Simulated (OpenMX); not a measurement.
**MnRh in OpenMX: the effect of dispersion**

The system is MnRh.

```xyz
2
Lattice="3.0440 0.0000 0.0000 0.0000 3.0440 0.0000 0.0000 0.0000 3.0440" Properties=species:S:1:pos:R:3 pbc="T T T"
Rh    1.5220    1.5220    1.5220
Mn    0.0000    0.0000    0.0000
```

Alike in all runs:

| Item | Value |
| --- | --- |
| Program | OpenMX 3.8.5 |
| Task | single point |
| Functional | PBE |
| Potentials or basis | OpenMX 2013 PBE set, Rh7.0-s3p2d2, Mn6.0-s3p2d2, grid cutoff 400 Ry |
| k mesh | 7 × 7 × 7 |
| Occupations | fermi-dirac, width 0.05 eV |
| Spin | collinear spin, ferromagnetic start |
| Starting moments | [0.6, 4.0] μB |

One run gave: pressure 1.4 GPa. Which dispersion did it use?
A. none
B. D3(BJ)
C. D4
D. D3

A.

```tsv
dispersion	pressure (GPa)
none	1.4
D3	-4.3
D3(BJ)	-3.9
D4	-4.3
```

Caveats: the basis of atomic orbitals isn't converged, which shifts pressures, moduli and gaps; pairwise dispersion overbinds metals, which lowers pressure and volume (some runs).

Wall times with 2 atoms in the input: PBE+D3 single point, 3.1 min; PBE+D3(BJ) single point, 3.1 min; PBE single point, 3.1 min; PBE+D4 single point, 3.2 min. They ran on one thread of Arm Neoverse V1. This isn't a like-for-like benchmark. The hosts were shared with other jobs.
